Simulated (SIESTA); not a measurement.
## BeSe in SIESTA: the effect of functional

The system is BeSe.

```xyz
2
Lattice="0.0000 2.5350 2.5350 2.5350 0.0000 2.5350 2.5350 2.5350 0.0000" Properties=species:S:1:pos:R:3 pbc="T T T"
Se    3.8025    3.8025    3.8025
Be    0.0000    0.0000    0.0000
```

Alike in all runs:

| Quantity | Value |
| --- | --- |
| Program | SIESTA 5.4.2 |
| Task | band structure |
| Basis | DZP (energy shift 0.003 Ry; two zetas on semicore shells) |
| Grid cutoff | 800 Ry |
| Energy shift | 0.003 Ry |
| k mesh | 9 × 9 × 9 |
| Occupations | fermi-dirac, width 0.05 eV |
| Spin | no spin polarisation |

Question: One run gave: gap on the mesh 2.74 eV; pressure 1.5 GPa. Which functional did it use?
A. AM05
B. revPBE
C. PBEsol
D. BLYP
E. LDA

Answer: E.

```csv
functional,potentials or basis,gap on the mesh (eV),pressure (GPa)
LDA,PseudoDojo 0.4 standard (LDA files),2.74,1.5
PBEsol,PseudoDojo 0.4 standard (PBEsol files),2.72,3.6
AM05,PseudoDojo 0.4 standard (PBEsol files),2.78,3.8
WC,PseudoDojo 0.4 standard (PBEsol files),2.73,3.9
PW91,PseudoDojo 0.4 standard (PBE files),2.89,4.4
revPBE,PseudoDojo 0.4 standard (PBE files),2.89,6.6
RPBE,PseudoDojo 0.4 standard (PBE files),2.91,7.2
BLYP,PseudoDojo 0.4 standard (PBE files),3.21,7.2
```

Caveats: short orbitals over semicore shells can move pressures by several GPa; the basis of atomic orbitals isn't converged, which shifts pressures, moduli and gaps; the potentials were made for another functional, which shifts forces and pressure (some runs).

A k mesh can miss the band edges.

Runs at the PBE level aren't shown here.

Cost: 8 timed runs behind this (inputs of 2 atoms) took 24 to 28 s of wall time each (median 27 s), on one thread of Arm Neoverse V2. For example: BLYP band structure, 24 s; LDA band structure, 26 s; PBEsol band structure, 27 s; AM05 band structure, 27 s; RPBE band structure, 28 s; PW91 band structure, 28 s. Each time covers all that its run computed. The hosts were shared with other jobs, which can slow a run.
